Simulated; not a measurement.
# Te2W: an axial (c/a) deformation path

The task, for Te2W: look for other minima along an axial (c/a) path.

Computed with an electronic-structure code (DFT PBEsol, scalar-relativistic, plane waves, PAW, unless a step's input says otherwise).

1 further run of the same task is left out (set aside as unsound or not needed).

## Step 1: The starting structure

The structure is hexagonal, space group P-6m2 (No. 187). Conventional cell: a = 3.561 Å, b = 3.561 Å, c = 17.382 Å, α = 90.00°, β = 90.00°, γ = 120.00°. Te (site symmetry 3m) is surrounded by 3 W at 2.73 Å. W (site symmetry -6m2) is surrounded by 6 Te at 2.73 Å.

Coordinates:

```
Te W
1.0
     3.56060    0.00000    0.00000
    -1.78030    3.08357    0.00000
     0.00000    0.00000   17.38239
Te W
2 1
Direct
  0.33333 0.66667 0.89683
  0.33333 0.66667 0.10317
  0.00000 0.00000 0.00000
```

Source of the structure: the Materials Project (structure only).

## Step 2: A first look at the start

input.yaml reads:

```yaml
crystal:
  lattice:
    - [3.560595159, 0.0, 0.0]
    - [-1.7802975795, 3.0835658603, 0.0]
    - [0.0, 0.0, 17.38239018]
  atoms:
    - { symbol: Te, position: [0.33333333, 0.66666667, 0.89683313] }
    - { symbol: Te, position: [0.33333333, 0.66666667, 0.10316687] }
    - { symbol: W, position: [0.0, 0.0, 0.0] }
basis:
  ecutwfc: 420
kpoints:
  mp_grid: { grid: [6, 6, 1] }
hamiltonian:
  xc: pbesol
scf:
  occupations: { method: gaussian, width: 0.1 }
output:
  forces: true
  stress: true
  eigenvalues: true
```

The program printed (excerpt; [...] marks lines left out):

```text
[...]
SCF converged after 7 iterations
Free energy (F): -24059.750184 eV
[...]
E sigma→0 (E₀):  -24059.750184 eV
Fermi energy:    2.574903 eV
[...]
--- Forces (eV/Å), atoms counted from 1 ---
  atom   1  Te    -0.00000000    -0.00000000     0.12222580
  atom   2  Te    -0.00000000    -0.00000000    -0.12222580
  atom   3  W      0.00000000     0.00000000     0.00000000
[...]
--- Stress (GPa, compression-positive) ---
       -1.275777      -0.000000      -0.000000
       -0.000000      -1.275777       0.000000
       -0.000000       0.000000      -0.368084
  P = ⅓ Tr σ = -0.9732 GPa (-9.732 kbar)
--- Band table (eV; the first three rows and the last of 7) ---
  k-point 0: bands = ["-71.7614", "-36.0068", "-35.9933", "-35.9933", "-34.4375", "-34.4375", "-34.4257", "-34.4257", "-34.3768", "-34.3768", "-34.3662", "-34.3645", "-34.3645", "-34.3560", "-10.9582", "-9.7402", "-3.4917", "0.1889", "0.1889", "0.1914", "1.1213", "1.1213", "1.6215", [...]
[...]
```

It took 3.2 s on 1 thread of an Arm CPU, shared host; peak memory 0.35 GiB.

No relaxation comes first: the listed cell is the starting point.

## Step 3: The reference: the undisturbed cell on the scan's mesh

input.yaml reads:

```yaml
crystal:
  lattice:
    - [3.560595159, 0.0, 0.0]
    - [-1.7802975795, 3.0835658603, 0.0]
    - [0.0, 0.0, 17.38239018]
  atoms:
    - { symbol: Te, position: [0.3333333333, 0.6666666667, 0.89683313] }
    - { symbol: Te, position: [0.3333333333, 0.6666666667, 0.10316687] }
    - { symbol: W, position: [0.0, 0.0, 0.0] }
basis:
  ecutwfc: 420
kpoints:
  mp_grid: { grid: [12, 12, 2] }
hamiltonian:
  xc: pbesol
scf:
  occupations: { method: gaussian, width: 0.05 }
output:
  forces: true
  stress: true
  eigenvalues: true
```

The program printed (excerpt; [...] marks lines left out):

```text
Warning: RAYON_NUM_THREADS=1 ignored (pool sized by the plan → 1); use --threads N
[...]
Pseudopotentials: kind: paw
Pseudopotential: Te, paw, valence charge 16, recommended cutoff 420 eV (normal), Te.paw
Pseudopotential: W, paw, valence charge 14, recommended cutoff 420 eV (normal), W.paw
Functional definition: PBEsol
[...]
Crystal: 3 atoms, lattice volume = 190.847 Å³
Basis set: ecut = 420 eV, 3677 PW (Γ), exchange–correlation on 48×48×240 points (8 copies of the dense FFT grid, shifted against one another)
Bands: 28, of which v1, the nominal top of the filled ones, is band 23 counted from 1 (22 counted from 0)
Symmetry: 12 space group operations
Space group: P-6m2 (ITA 187), of the structure as read, at distance tolerance 5.8e-5 Å
k-points: 38 of 288 (time reversal used)
[...]
SCF iter   1: F=—  HF=-24059.749692 eV  |F-HF|=—  |Δ(HF+E_count)|=         —  Δρ=3.11e-3  dr2=1.37e-2  ethr=1.77e-3  ⟨swp⟩=9.4  Hψ=5504  notcnv=0
[...]
SCF iter   7: F=-24059.753994 eV  HF=-24059.753994 eV  |F-HF|=2.68e-8  |Δ(HF+E_count)|=   8.72e-7  Δρ=3.32e-6  dr2=2.30e-8  ethr=2.17e-10  ⟨swp⟩=5.6  Hψ=5151  notcnv=0
[...]
SCF converged after 7 iterations
Free energy (F): -24059.753994 eV
[...]
E sigma→0 (E₀):  -24059.753994 eV
Fermi energy:    2.574320 eV
[...]
--- Forces (eV/Å), atoms counted from 1 ---
  atom   1  Te    -0.00000000    -0.00000000     0.12785926
  atom   2  Te    -0.00000000    -0.00000000    -0.12785926
  atom   3  W      0.00000000     0.00000000     0.00000000
[...]
--- Stress (GPa, compression-positive) ---
       -1.273943      -0.000000      -0.000000
       -0.000000      -1.273943       0.000000
       -0.000000       0.000000      -0.385114
  P = ⅓ Tr σ = -0.9777 GPa (-9.777 kbar)
--- Band table (eV; the first three rows and the last of 38) ---
[... band rows left out ...]
[...]
```

It took 15 s on 1 thread of an Arm CPU, shared host; peak memory 0.45 GiB.

Reference values: F = -24059.7540 eV; pressure -0.98 GPa; largest force 0.128 eV/Å; gap on the mesh 1.02 eV.

## Step 4: The scan: an axial (c/a) deformation path

At fixed volume and fractional coordinates, lengths along (0.000, 0.000, 1.000) are scaled against those across it; ρ is that ratio over its starting value.

## Step 5: At ρ = 0.850

Edit input.yaml of step 3 so:

```diff
@@ -2,5 +2,5 @@
   lattice:
-    - [3.560595159, 0.0, 0.0]
-    - [-1.7802975795, 3.0835658603, 0.0]
-    - [0.0, 0.0, 17.38239018]
+    - [3.7588034933, 0.0, 0.0]
+    - [-1.8794017466, 3.255219313, 0.0]
+    - [0.0, 0.0, 15.5975161765]
   atoms:
```

The program printed (excerpt; [...] marks lines left out):

```text
Warning: RAYON_NUM_THREADS=1 ignored (pool sized by the plan → 1); use --threads N
[...]
[... 4 set-up lines as earlier in the session ...]
[...]
Crystal: 3 atoms, lattice volume = 190.847 Å³
Basis set: ecut = 420 eV, 3761 PW (Γ), exchange–correlation on 54×54×216 points (8 copies of the dense FFT grid, shifted against one another)
Bands: 28, of which v1, the nominal top of the filled ones, is band 23 counted from 1 (22 counted from 0)
[... 2 set-up lines as earlier in the session ...]
k-points: 38 of 288 (time reversal used)
[...]
SCF iter   1: F=—  HF=-24059.226749 eV  |F-HF|=—  |Δ(HF+E_count)|=         —  Δρ=3.52e-3  dr2=1.34e-2  ethr=1.77e-3  ⟨swp⟩=8.6  Hψ=5265  notcnv=0
[...]
SCF iter   8: F=-24059.233322 eV  HF=-24059.233322 eV  |F-HF|=5.95e-9  |Δ(HF+E_count)|=   8.59e-9  Δρ=6.64e-7  dr2=8.99e-10  ethr=2.17e-10  ⟨swp⟩=11.4  Hψ=4709  notcnv=0
[...]
SCF converged after 8 iterations
Free energy (F): -24059.233322 eV
[...]
E sigma→0 (E₀):  -24059.232944 eV
Entropy (-TS):   -0.000757 eV (-0.252 meV/atom)
Fermi energy:    2.082901 eV
[...]
--- Forces (eV/Å), atoms counted from 1 ---
  atom   1  Te    -0.00000000    -0.00000000    -1.75936272
  atom   2  Te    -0.00000000    -0.00000000     1.75936272
  atom   3  W      0.00000000     0.00000000     0.00000000
[...]
--- Stress (GPa, compression-positive) ---
       -2.279276       0.000000       0.000000
        0.000000      -2.279276       0.000000
        0.000000       0.000000       4.753291
  P = ⅓ Tr σ = 0.0649 GPa (0.649 kbar)
--- Band table (eV; the first three rows and the last of 38) ---
[...]
```

It took 16 s on 1 thread of an Arm CPU, shared host; peak memory 0.46 GiB.

## Step 6: ρ = 1.200

Edit input.yaml of step 5 so:

```diff
@@ -2,5 +2,5 @@
   lattice:
-    - [3.7588034933, 0.0, 0.0]
-    - [-1.8794017466, 3.255219313, 0.0]
-    - [0.0, 0.0, 15.5975161765]
+    - [3.3506483289, 0.0, 0.0]
+    - [-1.6753241644, 2.901746572, 0.0]
+    - [0.0, 0.0, 19.6289465129]
   atoms:
```

The program printed (excerpt; [...] marks lines left out):

```text
Warning: RAYON_NUM_THREADS=1 ignored (pool sized by the plan → 1); use --threads N
[...]
[... 4 set-up lines as earlier in the session ...]
[...]
Crystal: 3 atoms, lattice volume = 190.847 Å³
Basis set: ecut = 420 eV, 3749 PW (Γ), exchange–correlation on 48×48×270 points (8 copies of the dense FFT grid, shifted against one another)
Bands: 28, of which v1, the nominal top of the filled ones, is band 23 counted from 1 (22 counted from 0)
[... 2 set-up lines as earlier in the session ...]
k-points: 38 of 288 (time reversal used)
[...]
SCF iter   1: F=—  HF=-24059.339165 eV  |F-HF|=—  |Δ(HF+E_count)|=         —  Δρ=4.01e-3  dr2=3.86e-2  ethr=1.77e-3  ⟨swp⟩=9.5  Hψ=5526  notcnv=0
[...]
SCF iter   7: F=-24059.332575 eV  HF=-24059.332575 eV  |F-HF|=3.18e-8  |Δ(HF+E_count)|=   5.07e-7  Δρ=4.23e-6  dr2=2.17e-8  ethr=2.17e-10  ⟨swp⟩=12.0  Hψ=5887  notcnv=0
[...]
SCF converged after 7 iterations
Free energy (F): -24059.332575 eV
[...]
E sigma→0 (E₀):  -24059.332575 eV
Fermi energy:    2.848226 eV
[...]
--- Forces (eV/Å), atoms counted from 1 ---
  atom   1  Te     0.00000000    -0.00000000     1.87145818
  atom   2  Te    -0.00000000    -0.00000000    -1.87145818
  atom   3  W      0.00000000     0.00000000     0.00000000
[...]
--- Stress (GPa, compression-positive) ---
        0.574187       0.000000       0.000000
        0.000000       0.574187       0.000000
        0.000000       0.000000      -6.363233
  P = ⅓ Tr σ = -1.7383 GPa (-17.383 kbar)
--- Band table (eV; the first three rows and the last of 38) ---
[...]
```

It took 17 s on 1 thread of an Arm CPU, shared host; peak memory 0.45 GiB.

## Step 7: Point ρ = 0.920

Edit input.yaml of step 6 so:

```diff
@@ -2,5 +2,5 @@
   lattice:
-    - [3.3506483289, 0.0, 0.0]
-    - [-1.6753241644, 2.901746572, 0.0]
-    - [0.0, 0.0, 19.6289465129]
+    - [3.6609459856, 0.0, 0.0]
+    - [-1.8304729928, 3.1704722254, 0.0]
+    - [0.0, 0.0, 16.4425073932]
   atoms:
```

The program printed (excerpt; [...] marks lines left out):

```text
Warning: RAYON_NUM_THREADS=1 ignored (pool sized by the plan → 1); use --threads N
[...]
[... 4 set-up lines as earlier in the session ...]
[...]
Crystal: 3 atoms, lattice volume = 190.847 Å³
Basis set: ecut = 420 eV, 3691 PW (Γ), exchange–correlation on 50×50×240 points (8 copies of the dense FFT grid, shifted against one another)
Bands: 28, of which v1, the nominal top of the filled ones, is band 23 counted from 1 (22 counted from 0)
[... 2 set-up lines as earlier in the session ...]
k-points: 38 of 288 (time reversal used)
[...]
SCF iter   1: F=—  HF=-24059.581652 eV  |F-HF|=—  |Δ(HF+E_count)|=         —  Δρ=3.17e-3  dr2=1.18e-2  ethr=1.77e-3  ⟨swp⟩=8.8  Hψ=5331  notcnv=0
[...]
SCF iter   7: F=-24059.587238 eV  HF=-24059.587238 eV  |F-HF|=2.70e-8  |Δ(HF+E_count)|=   1.27e-6  Δρ=2.81e-6  dr2=2.16e-8  ethr=2.17e-10  ⟨swp⟩=5.5  Hψ=5156  notcnv=0
[...]
SCF converged after 7 iterations
Free energy (F): -24059.587238 eV
[...]
E sigma→0 (E₀):  -24059.587238 eV
Fermi energy:    2.208040 eV
[...]
--- Forces (eV/Å), atoms counted from 1 ---
  atom   1  Te     0.00000000    -0.00000000    -0.80957892
  atom   2  Te     0.00000000    -0.00000000     0.80957892
  atom   3  W      0.00000000     0.00000000     0.00000000
[...]
--- Stress (GPa, compression-positive) ---
       -1.825683      -0.000000       0.000000
        0.000000      -1.825683       0.000000
        0.000000       0.000000       2.305774
  P = ⅓ Tr σ = -0.4485 GPa (-4.485 kbar)
--- Band table (eV; the first three rows and the last of 38) ---
[... band rows left out ...]
[...]
```

It took 15 s on 1 thread of an Arm CPU, shared host; peak memory 0.46 GiB.

## Step 8: ρ = 1.100

Edit input.yaml of step 7 so:

```diff
@@ -2,5 +2,5 @@
   lattice:
-    - [3.6609459856, 0.0, 0.0]
-    - [-1.8304729928, 3.1704722254, 0.0]
-    - [0.0, 0.0, 16.4425073932]
+    - [3.4492528779, 0.0, 0.0]
+    - [-1.7246264389, 2.9871406163, 0.0]
+    - [0.0, 0.0, 18.5227138562]
   atoms:
```

The program printed (excerpt; [...] marks lines left out):

```text
[...]
SCF converged after 7 iterations
Free energy (F): -24059.674982 eV
[...]
E sigma→0 (E₀):  -24059.674982 eV
Fermi energy:    2.764921 eV
[...]
--- Forces (eV/Å), atoms counted from 1 ---
  atom   1  Te     0.00000000    -0.00000000     1.09352152
  atom   2  Te     0.00000000    -0.00000000    -1.09352152
  atom   3  W     -0.00000000     0.00000000     0.00000000
[...]
--- Stress (GPa, compression-positive) ---
       -0.478774       0.000000       0.000000
        0.000000      -0.478774       0.000000
        0.000000       0.000000      -3.508700
  P = ⅓ Tr σ = -1.4887 GPa (-14.887 kbar)
--- Band table (eV; the first three rows and the last of 38) ---
  k-point 0: bands = ["-71.6165", "-35.9056", "-35.7764", "-35.7764", "-34.3632", "-34.3632", "-34.3552", "-34.3552", "-34.3034", "-34.3034", "-34.2983", "-34.2933", "-34.2932", "-34.2932", "-10.9729", "-10.0222", "-3.6086", "-0.2856", "0.8156", "0.8156", "1.2761", "1.6935", "1.6935", [...]
[...]
```

Wall time 14 s (1 thread of an Arm CPU, shared host); peak memory 0.45 GiB.

## Step 9: Point ρ = 0.960

Edit input.yaml of step 8 so:

```diff
@@ -2,5 +2,5 @@
   lattice:
-    - [3.4492528779, 0.0, 0.0]
-    - [-1.7246264389, 2.9871406163, 0.0]
-    - [0.0, 0.0, 18.5227138562]
+    - [3.6093764969, 0.0, 0.0]
+    - [-1.8046882485, 3.1258117382, 0.0]
+    - [0.0, 0.0, 16.9157133185]
   atoms:
```

The program printed (excerpt; [...] marks lines left out):

```text
[...]
SCF converged after 7 iterations
Free energy (F): -24059.699169 eV
[...]
E sigma→0 (E₀):  -24059.699169 eV
Fermi energy:    2.385601 eV
[...]
--- Forces (eV/Å), atoms counted from 1 ---
  atom   1  Te     0.00000000    -0.00000000    -0.31955410
  atom   2  Te     0.00000000    -0.00000000     0.31955410
  atom   3  W     -0.00000000     0.00000000     0.00000000
[...]
--- Stress (GPa, compression-positive) ---
       -1.552638       0.000000       0.000000
        0.000000      -1.552638       0.000000
        0.000000       0.000000       0.936233
  P = ⅓ Tr σ = -0.7230 GPa (-7.230 kbar)
--- Band table (eV; the first three rows and the last of 38) ---
  k-point 0: bands = ["-71.8257", "-36.0882", "-36.0882", "-36.0466", "-34.4743", "-34.4743", "-34.4609", "-34.4609", "-34.4132", "-34.4132", "-34.4025", "-34.4006", "-34.4006", "-34.3883", "-10.9759", "-9.6261", "-3.4480", "-0.0827", "-0.0827", "0.4022", "0.9046", "0.9046", "1.7577", [...]
[...]
```

Wall time 15 s (1 thread of an Arm CPU, shared host); peak memory 0.46 GiB.

## Step 10: Point ρ = 1.050

Edit input.yaml of step 9 so:

```diff
@@ -2,5 +2,5 @@
   lattice:
-    - [3.6093764969, 0.0, 0.0]
-    - [-1.8046882485, 3.1258117382, 0.0]
-    - [0.0, 0.0, 16.9157133185]
+    - [3.5031561606, 0.0, 0.0]
+    - [-1.7515780803, 3.0338222285, 0.0]
+    - [0.0, 0.0, 17.9570790141]
   atoms:
```

The program printed (excerpt; [...] marks lines left out):

```text
Warning: RAYON_NUM_THREADS=1 ignored (pool sized by the plan → 1); use --threads N
[...]
[... 4 set-up lines as earlier in the session ...]
[...]
Crystal: 3 atoms, lattice volume = 190.847 Å³
Basis set: ecut = 420 eV, 3715 PW (Γ), exchange–correlation on 48×48×250 points (8 copies of the dense FFT grid, shifted against one another)
Bands: 28, of which v1, the nominal top of the filled ones, is band 23 counted from 1 (22 counted from 0)
[... 2 set-up lines as earlier in the session ...]
k-points: 38 of 288 (time reversal used)
[...]
SCF iter   1: F=—  HF=-24059.747609 eV  |F-HF|=—  |Δ(HF+E_count)|=         —  Δρ=3.17e-3  dr2=1.56e-2  ethr=1.77e-3  ⟨swp⟩=9.4  Hψ=5509  notcnv=0
[...]
SCF iter   7: F=-24059.750578 eV  HF=-24059.750578 eV  |F-HF|=3.79e-8  |Δ(HF+E_count)|=   8.52e-7  Δρ=4.82e-6  dr2=4.49e-8  ethr=2.17e-10  ⟨swp⟩=6.0  Hψ=5509  notcnv=0
[...]
SCF converged after 7 iterations
Free energy (F): -24059.750578 eV
[...]
E sigma→0 (E₀):  -24059.750578 eV
Fermi energy:    2.778003 eV
[...]
--- Forces (eV/Å), atoms counted from 1 ---
  atom   1  Te    -0.00000000    -0.00000000     0.63571360
  atom   2  Te     0.00000000    -0.00000000    -0.63571360
  atom   3  W      0.00000000     0.00000000     0.00000000
[...]
--- Stress (GPa, compression-positive) ---
       -0.900506       0.000000       0.000000
        0.000000      -0.900506       0.000000
        0.000000       0.000000      -1.977619
  P = ⅓ Tr σ = -1.2595 GPa (-12.595 kbar)
--- Band table (eV; the first three rows and the last of 38) ---
[... band rows left out ...]
[...]
```

Wall time 15 s (1 thread of an Arm CPU, shared host); peak memory 0.45 GiB.

## Step 11: Point ρ = 0.800

Edit input.yaml of step 10 so:

```diff
@@ -2,5 +2,5 @@
   lattice:
-    - [3.5031561606, 0.0, 0.0]
-    - [-1.7515780803, 3.0338222285, 0.0]
-    - [0.0, 0.0, 17.9570790141]
+    - [3.8355348639, 0.0, 0.0]
+    - [-1.9177674319, 3.3216706292, 0.0]
+    - [0.0, 0.0, 14.9796897598]
   atoms:
```

The program printed (excerpt; [...] marks lines left out):

```text
[...]
SCF converged after 7 iterations
Free energy (F): -24058.849973 eV
[...]
E sigma→0 (E₀):  -24058.848670 eV
Entropy (-TS):   -0.002607 eV (-0.869 meV/atom)
Fermi energy:    2.085228 eV
[...]
--- Forces (eV/Å), atoms counted from 1 ---
  atom   1  Te    -0.00000000    -0.00000000    -2.38875811
  atom   2  Te     0.00000000    -0.00000000     2.38875811
  atom   3  W     -0.00000000     0.00000000    -0.00000000
[...]
--- Stress (GPa, compression-positive) ---
       -2.498544      -0.000000       0.000000
        0.000000      -2.498544      -0.000000
        0.000000      -0.000000       6.198108
  P = ⅓ Tr σ = 0.4003 GPa (4.003 kbar)
--- Band table (eV; the first three rows and the last of 38) ---
[...]
```

It took 16 s on 1 thread of an Arm CPU, shared host; peak memory 0.46 GiB.

## Step 12: Results of the scan

All points in order; energies are free energies above the reference cell:

| ρ | ΔE (meV/atom) | pressure (GPa) | gap on the mesh (eV) | space group |
| --- | --- | --- | --- | --- |
| 0.800 | 301.3 | 0.4 | 0.00 | P-6m2 |
| 0.850 | 173.6 | 0.1 | 0.00 | P-6m2 |
| 0.920 | 55.6 | -0.4 | 0.64 | P-6m2 |
| 0.960 | 18.3 | -0.7 | 0.84 | P-6m2 |
| 1.000 | 0.0 | -1.0 | 1.02 | P-6m2 |
| 1.050 | 1.1 | -1.3 | 1.24 | P-6m2 |
| 1.100 | 26.3 | -1.5 | 1.09 | P-6m2 |
| 1.200 | 140.5 | -1.7 | 0.55 | P-6m2 |

Where the gap reads zero, the mesh chosen for the insulator is on the coarse side.

## Step 13: Summary of results

| quantity | value |
| --- | --- |
| highest point | 301.3 meV/atom at ρ = 0.800 |

In words: The undisturbed cell stays the lowest of the sampled points. No sampled point inside the path is a dip, apart from those named. The gap on the mesh, 1.02 eV at the start, reads zero at ρ = 0.800. These runs have no spin-orbit coupling; with Te, W it would split and shift bands. The cell holds empty space of several Å, a single layer or slab in vacuum, so volume, pressure and the long edge depend on that space.
